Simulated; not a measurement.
**NbN (P6_3/mmc): one cell, many starting occupations (series 2)**

How far apart do the states of NbN (P6_3/mmc) lie when only the starting occupations change? Cell and atoms stay fixed.

Computed with an electronic-structure code (DFT PBE without U, plane waves, PAW, unless a step's input says otherwise).

## 1. Starting point

The structure is hexagonal, space group P6_3/mmc (No. 194). Conventional cell: a = 2.967 Å, b = 2.967 Å, c = 5.538 Å, α = 90.00°, β = 90.00°, γ = 120.00°. Nb (site symmetry -6m2) has 6 N at 2.20 Å as nearest neighbours. N (site symmetry -3m) has 6 Nb at 2.20 Å as nearest neighbours.

Coordinates:

```cif
data_structure
_symmetry_space_group_name_H-M 'P 1'
_symmetry_Int_Tables_number 1
_cell_length_a 2.9670
_cell_length_b 5.9340
_cell_length_c 5.5380
_cell_angle_alpha 90.000
_cell_angle_beta 90.000
_cell_angle_gamma 120.000
_cell_volume 84.44
loop_
_atom_site_label
_atom_site_type_symbol
_atom_site_fract_x
_atom_site_fract_y
_atom_site_fract_z
_atom_site_occupancy
Nb1 Nb 0.33333 0.33333 0.25000 1
Nb2 Nb 0.66667 0.16667 0.75000 1
N1 N 0.00000 0.00000 0.00000 1
N2 N 0.00000 0.00000 0.50000 1
Nb3 Nb 0.33333 0.83333 0.25000 1
Nb4 Nb 0.66667 0.66667 0.75000 1
N3 N 0.00000 0.50000 0.00000 1
N4 N 0.00000 0.50000 0.50000 1
```

Magnetic order typed: antiferromagnetic, doubled cell 0 1/2 0.

The runs: random orbitals: single harmonics, second filling; random orbitals: fully mixed, first filling; random orbitals: single harmonics, first filling; random orbitals: fully mixed, one electron more; random orbitals: drawn by pairs, second filling.

An earlier series on this cell reached its lowest free state from «from atoms, default search», perhaps among other starts (it ended without moments).

## 2. Random orbitals: single harmonics, second filling

input.yaml

```yaml
crystal:
  lattice:
    - [2.9670017, 0.0, 0.0]
    - [-2.9670017, 5.1389977, 0.0]
    - [0.0, 0.0, 5.53800106]
  atoms:
    - { symbol: Nb, position: [0.3333333333, 0.3333333334, 0.25], spin: 0.3 }
    - { symbol: Nb, position: [0.6666666667, 0.1666666666, 0.75], spin: 0.3 }
    - { symbol: "N", position: [0.0, 0.0, 0.0] }
    - { symbol: "N", position: [0.0, 0.0, 0.5] }
    - { symbol: Nb, position: [0.3333333333, 0.8333333333, 0.25], spin: -0.3 }
    - { symbol: Nb, position: [0.6666666667, 0.6666666666, 0.75], spin: -0.3 }
    - { symbol: "N", position: [0.0, 0.5, 0.0] }
    - { symbol: "N", position: [0.0, 0.5, 0.5] }
basis:
  ecutwfc: 420
  ecutrho_ratio: 4
kpoints:
  mp_grid: { grid: [7, 7, 4] }
hamiltonian:
  xc: pbe
  hubbard:
    sites:
      - { site: 0, l: d, u_eff: 0.0, starting_ns: [{ spin: up, occupation_matrix: s0up }, { spin: down, occupation_matrix: s0down }] }
      - { site: 1, l: d, u_eff: 0.0, starting_ns: [{ spin: up, occupation_matrix: s1up }, { spin: down, occupation_matrix: s1down }] }
      - { site: 4, l: d, u_eff: 0.0, starting_ns: [{ spin: up, occupation_matrix: s4up }, { spin: down, occupation_matrix: s4down }] }
      - { site: 5, l: d, u_eff: 0.0, starting_ns: [{ spin: up, occupation_matrix: s5up }, { spin: down, occupation_matrix: s5down }] }
    occupation_matrices:
      s0up:
        matrix:
          - [0.02, 0.0, 0.0, 0.0, 0.0]
          - [0.0, 0.02, 0.0, 0.0, 0.0]
          - [0.0, 0.0, 0.97, 0.0, 0.0]
          - [0.0, 0.0, 0.0, 0.02, 0.0]
          - [0.0, 0.0, 0.0, 0.0, 0.02]
      s0down:
        matrix:
          - [0.02, 0.0, 0.0, 0.0, 0.0]
          - [0.0, 0.97, 0.0, 0.0, 0.0]
          - [0.0, 0.0, 0.02, 0.0, 0.0]
          - [0.0, 0.0, 0.0, 0.02, 0.0]
          - [0.0, 0.0, 0.0, 0.0, 0.02]
      s1up:
        matrix:
          - [0.97, 0.0, 0.0, 0.0, 0.0]
          - [0.0, 0.02, 0.0, 0.0, 0.0]
          - [0.0, 0.0, 0.02, 0.0, 0.0]
          - [0.0, 0.0, 0.0, 0.02, 0.0]
          - [0.0, 0.0, 0.0, 0.0, 0.02]
      s1down:
        matrix:
          - [0.02, 0.0, 0.0, 0.0, 0.0]
          - [0.0, 0.02, 0.0, 0.0, 0.0]
          - [0.0, 0.0, 0.02, 0.0, 0.0]
          - [0.0, 0.0, 0.0, 0.02, 0.0]
          - [0.0, 0.0, 0.0, 0.0, 0.97]
      s4up:
        matrix:
          - [0.02, 0.0, 0.0, 0.0, 0.0]
          - [0.0, 0.02, 0.0, 0.0, 0.0]
          - [0.0, 0.0, 0.97, 0.0, 0.0]
          - [0.0, 0.0, 0.0, 0.02, 0.0]
          - [0.0, 0.0, 0.0, 0.0, 0.02]
      s4down:
        matrix:
          - [0.97, 0.0, 0.0, 0.0, 0.0]
          - [0.0, 0.02, 0.0, 0.0, 0.0]
          - [0.0, 0.0, 0.02, 0.0, 0.0]
          - [0.0, 0.0, 0.0, 0.02, 0.0]
          - [0.0, 0.0, 0.0, 0.0, 0.02]
      s5up:
        matrix:
          - [0.97, 0.0, 0.0, 0.0, 0.0]
          - [0.0, 0.02, 0.0, 0.0, 0.0]
          - [0.0, 0.0, 0.02, 0.0, 0.0]
          - [0.0, 0.0, 0.0, 0.02, 0.0]
          - [0.0, 0.0, 0.0, 0.0, 0.02]
      s5down:
        matrix:
          - [0.02, 0.0, 0.0, 0.0, 0.0]
          - [0.0, 0.97, 0.0, 0.0, 0.0]
          - [0.0, 0.0, 0.02, 0.0, 0.0]
          - [0.0, 0.0, 0.0, 0.02, 0.0]
          - [0.0, 0.0, 0.0, 0.0, 0.02]
    ns_hold: until_converged
scf:
  occupations: { method: gaussian, width: 0.05 }
  lower_state_search: "off"
  max_iter: 150
output:
  forces: true
  stress: true
  eigenvalues: true
  populations: true
  hubbard:
    sites:
      - { site: 0, l: d }
      - { site: 1, l: d }
      - { site: 4, l: d }
      - { site: 5, l: d }
magnetization:
  spin_polarized: true
```

The typed matrices put 0.97 on the chosen orbitals and 0.02 on the others, and are held until the SCF converges, then released.

The run is started by

```bash
dft run input.yaml --threads 4 --pin off --max-ram 6144MiB --backend cpu --events-out ev --progress --plain --runs-dir out
```

The log of the run (excerpt; [...] marks lines left out):

```text
Warning: crystal.symmetry: narrowed to the stabiliser of the occupation matrices — unitary ops 8 → 4, anti-unitary 8 → 0; lowered by the specified shells (site 0, l: d), (site 1, l: d), (site 4, l: d), (site 5, l: d); largest admitted image defect 4.4e-16, smallest excluded 9.5e-1 — at a [...]
Warning: RAYON_NUM_THREADS=4 ignored (pool sized by the plan → 4); use --threads N
Nb: projections on atomic orbitals take those of the free atom [Ar 3d10] 4s2 4p6 4d4 5s1, of charge +0.00 (hamiltonian.pseudopotentials.projection_atoms); the dataset's partial waves leave at most 4.9e-6 of an orbital's norm unspanned inside its sphere
N: projections on atomic orbitals take those of the free atom [He] 2s2 2p3, of charge +0.00 (hamiltonian.pseudopotentials.projection_atoms); the dataset's partial waves leave at most 9.3e-9 of an orbital's norm unspanned inside its sphere
[...]
Pseudopotentials: kind: paw
Pseudopotential: Nb, paw, valence charge 13, recommended cutoff 420 eV (normal), Nb.paw
Pseudopotential: N, paw, valence charge 5, recommended cutoff 420 eV (normal), N.paw
Functional definition: PBE
[...]
WARN: the starting moments were not kept: the SCF closed with an absolute magnetisation of 8.6e-6 μB, where they sum to 1.2 μB in size (4 sites). That is at most 0.1 of that sum. Measured as dr2_m measures the in/out step, that magnetisation stands 5.7e-12 eV from none, at or under the [...]
WARN: hamiltonian.hubbard: on 8 of 8 specified blocks the occupation matrix of this SCF's result fails the test of the specified filling. At site 0 ↑ (sites count from 0 in the list of atoms of the cell that this SCF solves) the least filled combination of the orbitals specified full has [...]
  Nb4 d_4D up     Tr n = 1.9804  λ = 0.299 0.299 0.444 0.446 0.493  [2× xz 0.50 E''(1.00)/A2(0.50) | 2× xy 0.50 E'(1.00)/A1(0.50) | z2 1.00 A1'(1.00)/A1(1.00)]
  Nb4 d_4D dn     Tr n = 1.9804  λ = 0.299 0.299 0.444 0.446 0.493  [2× xz 0.50 E''(1.00)/A2(0.50) | 2× xy 0.50 E'(1.00)/A1(0.50) | z2 1.00 A1'(1.00)/A1(1.00)]
  specified occupation → Nb4 d_4D up: matrix, ‖Δ‖_F = 1.0550, Tr Δ = -0.9304, displaced = 1.1364, d_λ = 0.8629; orbital distance = 1.4142
  specified occupation → Nb4 d_4D dn: matrix, ‖Δ‖_F = 0.8629, Tr Δ = -0.9304, displaced = 0.9425, d_λ = 0.8629; orbital distance = 0.0031
  Nb5 d_4D: site group D3h (-6m2); on the run's cell C2v (mm2)
  Nb5 d_4D up     Tr n = 1.9804  λ = 0.299 0.299 0.444 0.446 0.493  [2× xz 0.50 E''(1.00)/A2(0.50) | 2× xy 0.50 E'(1.00)/A1(0.50) | z2 1.00 A1'(1.00)/A1(1.00)]
  Nb5 d_4D dn     Tr n = 1.9804  λ = 0.299 0.299 0.444 0.446 0.493  [2× xz 0.50 E''(1.00)/A2(0.50) | 2× xy 0.50 E'(1.00)/A1(0.50) | z2 1.00 A1'(1.00)/A1(1.00)]
  specified occupation → Nb5 d_4D up: matrix, ‖Δ‖_F = 0.8629, Tr Δ = -0.9304, displaced = 0.9425, d_λ = 0.8629; orbital distance = 0.0031
  specified occupation → Nb5 d_4D dn: matrix, ‖Δ‖_F = 1.0549, Tr Δ = -0.9304, displaced = 1.1363, d_λ = 0.8629; orbital distance = 1.4142
  Tr n, λ and their labels are of the run-group-symmetrised matrices; stabiliser: 32 of 32 elements of G0×{1,Θ} (closed), max defect 1.1e-5 at τ = 4.2e-3
```

Wall time 47 s (4 threads of Arm Neoverse V2, shared host); peak memory 0.65 GiB.

It ends with no gap, pressure 5.3 GPa, no moment over 0.05 μB in any sphere, largest force component 0.00 eV/Å, 4 symmetry operations imposed. The program reports that the typed filling wasn't kept.

The shells' filling, with natural orbitals sorted by occupation:

| shell | channel | electrons | over 0.8 | 0.2 to 0.8 | under 0.2 |
| --- | --- | --- | --- | --- | --- |
| Nb 4d (atom 1) | up | 1.98 | 0 | 5 | 0 |
| Nb 4d (atom 1) | down | 1.98 | 0 | 5 | 0 |

## 3. Random orbitals: fully mixed, first filling

input.yaml

```yaml
crystal:
  lattice:
    - [2.9670017, 0.0, 0.0]
    - [-2.9670017, 5.1389977, 0.0]
    - [0.0, 0.0, 5.53800106]
  atoms:
    - { symbol: Nb, position: [0.3333333333, 0.3333333334, 0.25], spin: 2.0 }
    - { symbol: Nb, position: [0.6666666667, 0.1666666666, 0.75], spin: 2.0 }
    - { symbol: "N", position: [0.0, 0.0, 0.0] }
    - { symbol: "N", position: [0.0, 0.0, 0.5] }
    - { symbol: Nb, position: [0.3333333333, 0.8333333333, 0.25], spin: -2.0 }
    - { symbol: Nb, position: [0.6666666667, 0.6666666666, 0.75], spin: -2.0 }
    - { symbol: "N", position: [0.0, 0.5, 0.0] }
    - { symbol: "N", position: [0.0, 0.5, 0.5] }
basis:
  ecutwfc: 420
  ecutrho_ratio: 4
kpoints:
  mp_grid: { grid: [7, 7, 4] }
hamiltonian:
  xc: pbe
  hubbard:
    sites:
      - { site: 0, l: d, u_eff: 0.0, starting_ns: [{ spin: up, occupation_matrix: s0up }, { spin: down, occupation_matrix: s0down }] }
      - { site: 1, l: d, u_eff: 0.0, starting_ns: [{ spin: up, occupation_matrix: s1up }, { spin: down, occupation_matrix: s1down }] }
      - { site: 4, l: d, u_eff: 0.0, starting_ns: [{ spin: up, occupation_matrix: s4up }, { spin: down, occupation_matrix: s4down }] }
      - { site: 5, l: d, u_eff: 0.0, starting_ns: [{ spin: up, occupation_matrix: s5up }, { spin: down, occupation_matrix: s5down }] }
    occupation_matrices:
      s0up:
        matrix:
          - [0.83462, 0.06874, 0.01641, 0.20592, -0.25076]
          - [0.06874, 0.55133, -0.4492, 0.04655, 0.11737]
          - [0.01641, -0.4492, 0.40666, -0.02087, -0.12382]
          - [0.20592, 0.04655, -0.02087, 0.07367, -0.0557]
          - [-0.25076, 0.11737, -0.12382, -0.0557, 0.13371]
      s0down:
        matrix:
          - [0.02, 0.0, 0.0, 0.0, 0.0]
          - [0.0, 0.02, 0.0, 0.0, 0.0]
          - [0.0, 0.0, 0.02, 0.0, 0.0]
          - [0.0, 0.0, 0.0, 0.02, 0.0]
          - [0.0, 0.0, 0.0, 0.0, 0.02]
      s1up:
        matrix:
          - [0.75139, 0.04131, -0.09646, 0.28523, -0.25985]
          - [0.04131, 0.05361, 0.06048, 0.13062, 0.09151]
          - [-0.09646, 0.06048, 0.17169, 0.20375, 0.2581]
          - [0.28523, 0.13062, 0.20375, 0.55046, 0.28744]
          - [-0.25985, 0.09151, 0.2581, 0.28744, 0.47285]
      s1down:
        matrix:
          - [0.02, 0.0, 0.0, 0.0, 0.0]
          - [0.0, 0.02, 0.0, 0.0, 0.0]
          - [0.0, 0.0, 0.02, 0.0, 0.0]
          - [0.0, 0.0, 0.0, 0.02, 0.0]
          - [0.0, 0.0, 0.0, 0.0, 0.02]
      s4up:
        matrix:
          - [0.02, 0.0, 0.0, 0.0, 0.0]
          - [0.0, 0.02, 0.0, 0.0, 0.0]
          - [0.0, 0.0, 0.02, 0.0, 0.0]
          - [0.0, 0.0, 0.0, 0.02, 0.0]
          - [0.0, 0.0, 0.0, 0.0, 0.02]
      s4down:
        matrix:
          - [0.02389, -0.01876, 0.01948, -0.05194, -0.0159]
          - [-0.01876, 0.22943, -0.34713, 0.1628, -0.08801]
          - [0.01948, -0.34713, 0.65633, -0.07367, 0.27073]
          - [-0.05194, 0.1628, -0.07367, 0.77767, 0.3333]
          - [-0.0159, -0.08801, 0.27073, 0.3333, 0.31267]
      s5up:
        matrix:
          - [0.02, 0.0, 0.0, 0.0, 0.0]
          - [0.0, 0.02, 0.0, 0.0, 0.0]
          - [0.0, 0.0, 0.02, 0.0, 0.0]
          - [0.0, 0.0, 0.0, 0.02, 0.0]
          - [0.0, 0.0, 0.0, 0.0, 0.02]
      s5down:
        matrix:
          - [0.15479, 0.08633, -0.0597, -0.19459, -0.24698]
          - [0.08633, 0.11487, 0.1053, -0.23148, -0.09488]
          - [-0.0597, 0.1053, 0.56709, -0.30136, 0.33906]
          - [-0.19459, -0.23148, -0.30136, 0.5894, 0.1856]
          - [-0.24698, -0.09488, 0.33906, 0.1856, 0.57385]
    ns_hold: { iters: 12 }
scf:
  occupations: { method: gaussian, width: 0.05 }
  lower_state_search: "off"
  max_iter: 150
output:
  forces: true
  stress: true
  eigenvalues: true
  populations: true
  hubbard:
    sites:
      - { site: 0, l: d }
      - { site: 1, l: d }
      - { site: 4, l: d }
      - { site: 5, l: d }
magnetization:
  spin_polarized: true
```

The typed matrices are held for 12 cycles.

The run is started by

```bash
dft run input.yaml --threads 4 --pin off --max-ram 6144MiB --backend cpu --events-out ev --progress --plain --runs-dir out
```

The log of the run (excerpt; [...] marks lines left out):

```text
Warning: crystal.symmetry: narrowed to the stabiliser of the occupation matrices — unitary ops 8 → 1, anti-unitary 8 → 0; lowered by the specified shells (site 0, l: d), (site 1, l: d), (site 4, l: d), (site 5, l: d); largest admitted image defect 4.4e-16, smallest excluded 5.1e-1 — at a [...]
Warning: RAYON_NUM_THREADS=4 ignored (pool sized by the plan → 4); use --threads N
Nb: projections on atomic orbitals take those of the free atom [Ar 3d10] 4s2 4p6 4d4 5s1, of charge +0.00 (hamiltonian.pseudopotentials.projection_atoms); the dataset's partial waves leave at most 4.9e-6 of an orbital's norm unspanned inside its sphere
N: projections on atomic orbitals take those of the free atom [He] 2s2 2p3, of charge +0.00 (hamiltonian.pseudopotentials.projection_atoms); the dataset's partial waves leave at most 9.3e-9 of an orbital's norm unspanned inside its sphere
[...]
WARN: the starting moments were not kept: the SCF closed with an absolute magnetisation of 1.6e-5 μB, where they sum to 8 μB in size (4 sites). That is at most 0.1 of that sum. Measured as dr2_m measures the in/out step, that magnetisation stands 1.6e-11 eV from none, at or under the [...]
WARN: hamiltonian.hubbard: on 4 of 8 specified blocks the occupation matrix of this SCF's result fails the test of the specified filling. At site 0 ↑ (sites count from 0 in the list of atoms of the cell that this SCF solves) the least filled combination of the orbitals specified full has [...]
  specified occupation → Nb4 d_4D dn: matrix, ‖Δ‖_F = 1.0843, Tr Δ = +0.0196, displaced = 1.1721, d_λ = 0.9148; orbital distance = 1.5446
  Nb5 d_4D: site group D3h (-6m2); on the run's cell C2v (mm2)
  Nb5 d_4D up     Tr n = 1.9804  λ = 0.299 0.299 0.444 0.446 0.493  [2× xz 0.50 E''(1.00)/A2(0.50) | 2× xy 0.50 E'(1.00)/A1(0.50) | z2 1.00 A1'(1.00)/A1(1.00)]
  Nb5 d_4D dn     Tr n = 1.9804  λ = 0.299 0.299 0.444 0.446 0.493  [2× xz 0.50 E''(1.00)/A2(0.50) | 2× xy 0.50 E'(1.00)/A1(0.50) | z2 1.00 A1'(1.00)/A1(1.00)]
  specified occupation → Nb5 d_4D up: matrix, ‖Δ‖_F = 0.8604, Tr Δ = -1.8804, displaced = 0.9402, d_λ = 0.8604; orbital distance = 0.0000
  specified occupation → Nb5 d_4D dn: matrix, ‖Δ‖_F = 1.0512, Tr Δ = +0.0196, displaced = 1.1397, d_λ = 0.9148; orbital distance = 1.4258
  Tr n, λ and their labels are of the run-group-symmetrised matrices; stabiliser: 32 of 32 elements of G0×{1,Θ} (closed), max defect 3.1e-6 at τ = 4.2e-3
```

Run time: 1.9 min. Hardware: 4 threads of Arm Neoverse V2, shared host; peak memory 0.96 GiB.

Result: no gap, pressure 5.3 GPa, no moment over 0.05 μB in any sphere, largest force component 0.00 eV/Å, 1 symmetry operation imposed. The program reports that the typed filling wasn't kept.

The shells' filling, with natural orbitals sorted by occupation:

| shell | channel | electrons | over 0.8 | 0.2 to 0.8 | under 0.2 |
| --- | --- | --- | --- | --- | --- |
| Nb 4d (atom 1) | up | 1.98 | 0 | 5 | 0 |
| Nb 4d (atom 1) | down | 1.98 | 0 | 5 | 0 |

## 4. Random orbitals: single harmonics, first filling

input.yaml, as its differences from that of step 3:

```diff
@@ -30,7 +30,7 @@
         matrix:
-          - [0.83462, 0.06874, 0.01641, 0.20592, -0.25076]
-          - [0.06874, 0.55133, -0.4492, 0.04655, 0.11737]
-          - [0.01641, -0.4492, 0.40666, -0.02087, -0.12382]
-          - [0.20592, 0.04655, -0.02087, 0.07367, -0.0557]
-          - [-0.25076, 0.11737, -0.12382, -0.0557, 0.13371]
+          - [0.97, 0.0, 0.0, 0.0, 0.0]
+          - [0.0, 0.02, 0.0, 0.0, 0.0]
+          - [0.0, 0.0, 0.02, 0.0, 0.0]
+          - [0.0, 0.0, 0.0, 0.02, 0.0]
+          - [0.0, 0.0, 0.0, 0.0, 0.97]
       s0down:
@@ -44,7 +44,7 @@
         matrix:
-          - [0.75139, 0.04131, -0.09646, 0.28523, -0.25985]
-          - [0.04131, 0.05361, 0.06048, 0.13062, 0.09151]
-          - [-0.09646, 0.06048, 0.17169, 0.20375, 0.2581]
-          - [0.28523, 0.13062, 0.20375, 0.55046, 0.28744]
-          - [-0.25985, 0.09151, 0.2581, 0.28744, 0.47285]
+          - [0.97, 0.0, 0.0, 0.0, 0.0]
+          - [0.0, 0.02, 0.0, 0.0, 0.0]
+          - [0.0, 0.0, 0.02, 0.0, 0.0]
+          - [0.0, 0.0, 0.0, 0.02, 0.0]
+          - [0.0, 0.0, 0.0, 0.0, 0.97]
       s1down:
@@ -65,7 +65,7 @@
         matrix:
-          - [0.02389, -0.01876, 0.01948, -0.05194, -0.0159]
-          - [-0.01876, 0.22943, -0.34713, 0.1628, -0.08801]
-          - [0.01948, -0.34713, 0.65633, -0.07367, 0.27073]
-          - [-0.05194, 0.1628, -0.07367, 0.77767, 0.3333]
-          - [-0.0159, -0.08801, 0.27073, 0.3333, 0.31267]
+          - [0.97, 0.0, 0.0, 0.0, 0.0]
+          - [0.0, 0.02, 0.0, 0.0, 0.0]
+          - [0.0, 0.0, 0.02, 0.0, 0.0]
+          - [0.0, 0.0, 0.0, 0.02, 0.0]
+          - [0.0, 0.0, 0.0, 0.0, 0.97]
       s5up:
@@ -79,8 +79,8 @@
         matrix:
-          - [0.15479, 0.08633, -0.0597, -0.19459, -0.24698]
-          - [0.08633, 0.11487, 0.1053, -0.23148, -0.09488]
-          - [-0.0597, 0.1053, 0.56709, -0.30136, 0.33906]
-          - [-0.19459, -0.23148, -0.30136, 0.5894, 0.1856]
-          - [-0.24698, -0.09488, 0.33906, 0.1856, 0.57385]
-    ns_hold: { iters: 12 }
+          - [0.97, 0.0, 0.0, 0.0, 0.0]
+          - [0.0, 0.02, 0.0, 0.0, 0.0]
+          - [0.0, 0.0, 0.02, 0.0, 0.0]
+          - [0.0, 0.0, 0.0, 0.02, 0.0]
+          - [0.0, 0.0, 0.0, 0.0, 0.97]
+    ns_hold: { iters: 5 }
 scf:
```

The typed matrices put 0.97 on the chosen orbitals and 0.02 on the others, and are held for 5 cycles.

The run is started by

```bash
dft run input.yaml --threads 4 --pin off --max-ram 6144MiB --backend cpu --events-out ev --progress --plain --runs-dir out
```

The log of the run (excerpt; [...] marks lines left out):

```text
Warning: RAYON_NUM_THREADS=4 ignored (pool sized by the plan → 4); use --threads N
Nb: projections on atomic orbitals take those of the free atom [Ar 3d10] 4s2 4p6 4d4 5s1, of charge +0.00 (hamiltonian.pseudopotentials.projection_atoms); the dataset's partial waves leave at most 4.9e-6 of an orbital's norm unspanned inside its sphere
N: projections on atomic orbitals take those of the free atom [He] 2s2 2p3, of charge +0.00 (hamiltonian.pseudopotentials.projection_atoms); the dataset's partial waves leave at most 9.3e-9 of an orbital's norm unspanned inside its sphere
[...]
[... 4 set-up lines as earlier in the session ...]
[...]
Crystal: 8 atoms, lattice volume = 84.440 Å³
[...]
WARN: the translation (0, 0.5, 0) carries every atom to within crystal.symmetry.tolerance of an atom of its element with the starting moment reversed, but both spin channels are solved: site 0 translated lies 7.07e-11 (fractional; 2.57e-10 Å) from site 4 (counted from 0 in this solve's [...]
WARN: the starting moments were not kept: the SCF closed with an absolute magnetisation of 8.7e-6 μB, where they sum to 8 μB in size (4 sites). That is at most 0.1 of that sum. Measured as dr2_m measures the in/out step, that magnetisation stands 5.3e-12 eV from none, at or under the [...]
WARN: hamiltonian.hubbard: on 4 of 8 specified blocks the occupation matrix of this SCF's result fails the test of the specified filling. At site 0 ↑ (sites count from 0 in the list of atoms of the cell that this SCF solves) the least filled combination of the orbitals specified full has [...]
  specified occupation → Nb4 d_4D dn: matrix, ‖Δ‖_F = 0.9178, Tr Δ = +0.0196, displaced = 0.9939, d_λ = 0.9148; orbital distance = 0.7071
  Nb5 d_4D: site group D3h (-6m2); on the run's cell C2v (mm2)
  Nb5 d_4D up     Tr n = 1.9804  λ = 0.299 0.299 0.444 0.446 0.493  [2× xz 0.50 E''(1.00)/A2(0.50) | 2× xy 0.50 E'(1.00)/A1(0.50) | z2 1.00 A1'(1.00)/A1(1.00)]
  Nb5 d_4D dn     Tr n = 1.9804  λ = 0.299 0.299 0.444 0.446 0.493  [2× xz 0.50 E''(1.00)/A2(0.50) | 2× xy 0.50 E'(1.00)/A1(0.50) | z2 1.00 A1'(1.00)/A1(1.00)]
  specified occupation → Nb5 d_4D up: matrix, ‖Δ‖_F = 0.8604, Tr Δ = -1.8804, displaced = 0.9402, d_λ = 0.8604; orbital distance = 0.0000
  specified occupation → Nb5 d_4D dn: matrix, ‖Δ‖_F = 0.9178, Tr Δ = +0.0196, displaced = 0.9939, d_λ = 0.9148; orbital distance = 0.7071
  Tr n, λ and their labels are of the run-group-symmetrised matrices; stabiliser: 32 of 32 elements of G0×{1,Θ} (closed), max defect 1.6e-6 at τ = 4.2e-3
```

Wall time 17 s (4 threads of Arm Neoverse V2, shared host); peak memory 0.7 GiB.

It ends with no gap, pressure 5.3 GPa, no moment over 0.05 μB in any sphere, largest force component 0.00 eV/Å, 8 symmetry operations imposed. The program reports that the typed filling wasn't kept.

The shells' filling, with natural orbitals sorted by occupation:

| shell | channel | electrons | over 0.8 | 0.2 to 0.8 | under 0.2 |
| --- | --- | --- | --- | --- | --- |
| Nb 4d (atom 1) | up | 1.98 | 0 | 5 | 0 |
| Nb 4d (atom 1) | down | 1.98 | 0 | 5 | 0 |

[end of part 1 of 2]
